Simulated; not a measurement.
# FeO2 (R-3m): further runs, part 3 of 3

## 5. Projected density of states, PBEsol+U, collinear spin, ferromagnetic start

Input file input.yaml:

```yaml
crystal:
  lattice:
    - [1.4958539147, 0.8636316603, 4.9211385085]
    - [-1.4958539147, 0.8636316603, 4.9211385085]
    - [0.0, -1.7272633207, 4.9211385085]
  atoms:
    - { symbol: Fe, position: [0.5, 0.5, 0.5], spin: 3.0 }
    - { symbol: O, position: [0.232084, 0.232084, 0.232084] }
    - { symbol: O, position: [0.767916, 0.767916, 0.767916] }
hamiltonian:
  xc: pbesol
  pseudopotentials: { kind: paw }
  hubbard: { sites: [{ species: Fe, l: d, u_eff: 6.0 }] }
magnetization:
  spin_polarized: true
kpoints:
  mp_grid: { grid: [10, 10, 10] }
scf:
  occupations: { method: fermi_dirac, width: 0.05 }
  n_extra_bands: 7
output:
  forces: true
  stress: true
  eigenvalues: true
  dos: { projected: true, de: 0.05, nscf_kmesh: { grid: [15, 15, 15] } }
  write_density: true
  write_potential: true
  elf: true
  volumetric_format: npy
```

Launch:

```sh
> dft run input.yaml --threads 2 --pin off --max-ram 5632MiB --backend cpu --events-out ev --progress --plain --runs-dir out
```

Wall time 25 s (2 threads of Arm Neoverse V1, shared host); peak memory 0.57 GiB.

The run converged. Its results:

```yaml
Free_energy: -5565.0047 eV
Pressure: -2.7 GPa
Largest_force: 0.184 eV/Å
Band_gap_on_the_k_mesh: none (metal or under the smearing width)
Net_moment: 4.00 μB per cell
Absolute_moment: 4.23 μB per cell
Site_moments: Fe +3.68; O -0.03 μB
Density_of_states_at_the_Fermi_level: 2.96 states/eV per cell
```

Forces in eV/Å, atoms in the order of the input:
```
Fe   0.000  0.000  0.000
O    0.000  0.000 -0.184
O    0.000  0.000  0.184
```

Stress tensor (GPa, compression positive):
```
-2.96  0.00  0.00
 0.00 -2.96  0.00
 0.00  0.00 -2.30
```

Levels at points of the mesh, in eV from the Fermi level:
Spin up:
```
              k point  band 12  band 13  band 14  band 15  band 16  band 17  band 18  band 19  band 20  band 21
   (0.00, 0.00, 0.00)    -2.67    -1.20    -1.20    -0.84     0.43     0.43     5.68     8.91    12.68    16.78
  (0.00, 0.00, -0.50)    -4.24    -3.95    -2.72    -1.78    -0.20     0.38    10.88    10.98    12.15    14.31
 (0.00, -0.50, -0.50)    -4.41    -4.10    -2.77    -1.59     0.13     0.45     9.94    10.72    12.49    13.67
(-0.50, -0.50, -0.50)    -2.23    -1.75    -1.23    -1.23     0.45     0.45     7.32     7.98    12.21    17.02
```
Spin down:
```csv
k point,band 8,band 9,band 10,band 11,band 12,band 13,band 14,band 15,band 16,band 17
"(0.00, 0.00, 0.00)",-4.25,-4.25,-1.27,-1.27,-0.74,1.92,1.92,2.88,3.54,3.54
"(0.00, 0.00, -0.50)",-4.11,-3.54,-2.70,-2.53,-1.68,1.90,2.30,2.59,3.03,3.51
"(0.00, -0.50, -0.50)",-4.28,-3.51,-2.75,-2.22,-1.51,1.88,2.31,2.59,3.07,3.53
"(-0.50, -0.50, -0.50)",-4.23,-3.76,-1.65,-1.30,-1.30,1.92,1.92,2.89,3.55,3.55
```

States per cell in windows of 1 eV (zero at the Fermi level; states under -8 eV left out):
```
from (eV)    up  down  O 2p down  O 2p up  Fe 3d down  Fe 3d up  O 2s up  Fe 4s up
     -8.0  1.93  0.00       0.00     0.10        0.00      1.79     0.04      0.00
     -7.0  0.59  0.00       0.00     0.08        0.00      0.43     0.08      0.01
     -6.0  0.00  0.31       0.24     0.00        0.03      0.00     0.00      0.00
     -5.0  0.58  1.81       1.37     0.44        0.34      0.04     0.02      0.07
     -4.0  0.90  1.00       0.73     0.74        0.23      0.07     0.04      0.04
     -3.0  1.21  1.69       1.37     1.07        0.27      0.08     0.02      0.01
     -2.0  1.15  0.90       0.83     1.09        0.05      0.03     0.01      0.00
     -1.0  1.25  0.29       0.28     1.12        0.01      0.11     0.01      0.00
      0.0  0.91  0.00       0.00     0.79        0.00      0.11     0.00      0.00
      1.0  0.00  0.35       0.02     0.00        0.32      0.00     0.00      0.00
      2.0  0.00  3.51       0.52     0.00        2.92      0.00     0.00      0.00
      3.0  0.00  1.15       0.39     0.00        0.74      0.00     0.00      0.00
      4.0  0.00  0.00       0.00     0.00        0.00      0.00     0.00      0.00
      5.0  0.01  0.00       0.00     0.00        0.00      0.00     0.00      0.00
      6.0  0.05  0.02       0.00     0.01        0.00      0.00     0.01      0.03
      7.0  0.11  0.08       0.01     0.01        0.00      0.00     0.02      0.07
```

Eigenvalues of the final occupation matrices:
| site | spin | trace | eigenvalues |
| --- | --- | --- | --- |
| site 1 | 1 | 4.84 | 0.93 0.93 1.00 1.00 1.00 |
| site 1 | 2 | 0.92 | 0.08 0.08 0.08 0.34 0.34 |

Caveat: the magnetic or orbital state may not be the lowest; the pressure holds a Pulay correction of +0.7 GPa for the finite cutoff; a cell with one magnetic atom can't hold antiferromagnetic order, which such compounds often take; the PAW data sets come from PBE, with cores solved anew for the run's functional, which leaves a small shift of forces and pressure. The state reached can hang on the start; a lower one may exist.

## 6. Projected density of states, PBEsol+U, collinear spin, ferromagnetic start

Edit input.yaml of step 5 so:

```diff
@@ -12,3 +12,3 @@
   pseudopotentials: { kind: paw }
-  hubbard: { sites: [{ species: Fe, l: d, u_eff: 6.0 }] }
+  hubbard: { sites: [{ species: Fe, l: d, u_eff: 8.0 }] }
 magnetization:
@@ -25,5 +25 @@
   dos: { projected: true, de: 0.05, nscf_kmesh: { grid: [15, 15, 15] } }
-  write_density: true
-  write_potential: true
-  elf: true
-  volumetric_format: npy
```

Potentials or basis: built-in PAW.

Launch:

```sh
> dft run input.yaml --threads 2 --pin off --max-ram 5632MiB --backend cpu --events-out ev --progress --plain --runs-dir out
```

It took 23 s on 2 threads of Arm Neoverse V1, shared host; peak memory 0.57 GiB.

Results (log left out):

```
Free energy                          : -5564.2416 eV
Pressure                             : 0.3 GPa
Largest force                        : 0.028 eV/Å
Band gap on the k mesh               : none (metal or under the smearing width)
Net moment                           : 4.00 μB per cell
Absolute moment                      : 4.42 μB per cell
Site moments                         : Fe +3.80; O -0.10 μB
Density of states at the Fermi level : 3.12 states/eV per cell
```

Forces in eV/Å, atoms in the order of the input:
```
Fe   0.000  0.000  0.000
O    0.000  0.000  0.028
O    0.000  0.000 -0.028
```

Stress tensor (GPa, compression positive):
```
 0.75  0.00  0.00
 0.00  0.75  0.00
 0.00  0.00 -0.75
```

Levels at points of the mesh, in eV from the Fermi level:
Spin up:
| k point | band 14 | band 15 | band 16 | band 17 | band 18 | band 19 |
| --- | --- | --- | --- | --- | --- | --- |
| (0.00, 0.00, 0.00) | -1.06 | -0.68 | 0.34 | 0.34 | 5.73 | 8.94 |
| (0.00, 0.00, -0.50) | -2.61 | -1.63 | -0.18 | 0.33 | 10.91 | 11.00 |
| (0.00, -0.50, -0.50) | -2.66 | -1.44 | 0.16 | 0.40 | 9.97 | 10.72 |
| (-0.50, -0.50, -0.50) | -1.09 | -1.09 | 0.36 | 0.36 | 7.35 | 8.06 |
Spin down:
| k point | band 9 | band 10 | band 11 | band 12 | band 13 | band 14 | band 15 | band 16 |
| --- | --- | --- | --- | --- | --- | --- | --- | --- |
| (0.00, 0.00, 0.00) | -4.03 | -1.22 | -1.22 | -0.73 | 2.70 | 2.70 | 3.60 | 3.89 |
| (0.00, 0.00, -0.50) | -3.33 | -2.65 | -2.38 | -1.66 | 2.53 | 2.92 | 3.37 | 3.52 |
| (0.00, -0.50, -0.50) | -3.30 | -2.70 | -2.06 | -1.48 | 2.56 | 2.94 | 3.38 | 3.51 |
| (-0.50, -0.50, -0.50) | -3.61 | -1.63 | -1.25 | -1.25 | 2.70 | 2.70 | 3.61 | 3.90 |

States per cell in windows of 1 eV (zero at the Fermi level; states under -8 eV left out):
| from (eV) | up | down | O 2p down | O 2p up | Fe 3d down | Fe 3d up | O 2s up | Fe 4s up |
| --- | --- | --- | --- | --- | --- | --- | --- | --- |
| -8.0 | 0.63 | 0.00 | 0.00 | 0.06 | 0.00 | 0.46 | 0.10 | 0.01 |
| -7.0 | 0.00 | 0.00 | 0.00 | 0.00 | 0.00 | 0.00 | 0.00 | 0.00 |
| -6.0 | 0.00 | 0.23 | 0.18 | 0.00 | 0.02 | 0.00 | 0.00 | 0.00 |
| -5.0 | 0.61 | 1.64 | 1.30 | 0.47 | 0.23 | 0.03 | 0.02 | 0.08 |
| -4.0 | 0.88 | 1.15 | 0.84 | 0.75 | 0.27 | 0.04 | 0.04 | 0.03 |
| -3.0 | 1.15 | 1.72 | 1.42 | 1.05 | 0.25 | 0.05 | 0.02 | 0.01 |
| -2.0 | 1.12 | 0.93 | 0.86 | 1.07 | 0.05 | 0.02 | 0.01 | 0.00 |
| -1.0 | 1.34 | 0.32 | 0.31 | 1.25 | 0.01 | 0.08 | 0.01 | 0.00 |
| 0.0 | 0.89 | 0.00 | 0.00 | 0.81 | 0.00 | 0.07 | 0.00 | 0.00 |
| 1.0 | 0.00 | 0.00 | 0.00 | 0.00 | 0.00 | 0.00 | 0.00 | 0.00 |
| 2.0 | 0.00 | 1.56 | 0.23 | 0.00 | 1.28 | 0.00 | 0.00 | 0.00 |
| 3.0 | 0.00 | 3.44 | 0.60 | 0.00 | 2.79 | 0.00 | 0.00 | 0.00 |
| 4.0 | 0.00 | 0.00 | 0.00 | 0.00 | 0.00 | 0.00 | 0.00 | 0.00 |
| 5.0 | 0.00 | 0.00 | 0.00 | 0.00 | 0.00 | 0.00 | 0.00 | 0.00 |
| 6.0 | 0.05 | 0.02 | 0.00 | 0.00 | 0.00 | 0.00 | 0.01 | 0.03 |
| 7.0 | 0.11 | 0.08 | 0.01 | 0.01 | 0.00 | 0.00 | 0.02 | 0.06 |

Eigenvalues of the final occupation matrices:
```tsv
site	spin	trace	eigenvalues
site 1	1	4.88	0.95 0.95 1.00 1.00 1.00
site 1	2	0.82	0.06 0.06 0.06 0.32 0.32
```

Caveat: the magnetic or orbital state may not be the lowest; the pressure holds a Pulay correction of +0.7 GPa for the finite cutoff; a cell with one magnetic atom can't hold antiferromagnetic order, which such compounds often take; the PAW data sets come from PBE, with cores solved anew for the run's functional, which leaves a small shift of forces and pressure. The state reached can hang on the start; a lower one may exist.

## 7. The runs side by side

```csv
level,U,hubbard projectors,double counting,gap on the mesh (eV),pressure (GPa),moment (μB),largest force (eV/Å)
PBEsol,-,-,-,none,-24.6,2.00,1.64
PBEsol+U,Fe d U = 3 eV,ortho-atomic (the default),fll (the default),none,-7.4,4.00,0.54
PBEsol+U,Fe d U = 4 eV,ortho-atomic (the default),fll (the default),none,-5.9,4.00,0.42
PBEsol+U,Fe d U = 6 eV,ortho-atomic (the default),fll (the default),none,-2.7,4.00,0.18
PBEsol+U,Fe d U = 8 eV,ortho-atomic (the default),fll (the default),none,0.3,4.00,0.03
```

Alike in all rows: task projected density of states; potentials or basis built-in PAW; spin collinear, ferromagnetic start; cell as given; k mesh 10 × 10 × 10; cutoff (eV) 420; smearing fermi-dirac 0.05 eV.

Every run on the cell as given and a fine mesh finds a metal. The pressure there spans -24.6 GPa (PBEsol) to 0.3 GPa (PBEsol+U); a positive pressure means that this level wants a larger cell, a negative one a smaller.

Caveats: a cell with one magnetic atom can't hold antiferromagnetic order, which such compounds often take; the PAW data sets come from PBE, with cores solved anew for the run's functional, which leaves a small shift of forces and pressure; the magnetic or orbital state may not be the lowest (some runs); semilocal functionals often make such compounds metallic where correlation or magnetic order opens a gap, which also shifts bond lengths (some runs); forces of over 1 eV/Å show positions far from the minimum, so gaps and moduli don't describe the material at rest (some runs).

Total energies depend on the potentials used, so only differences within one code and one set of settings carry meaning.
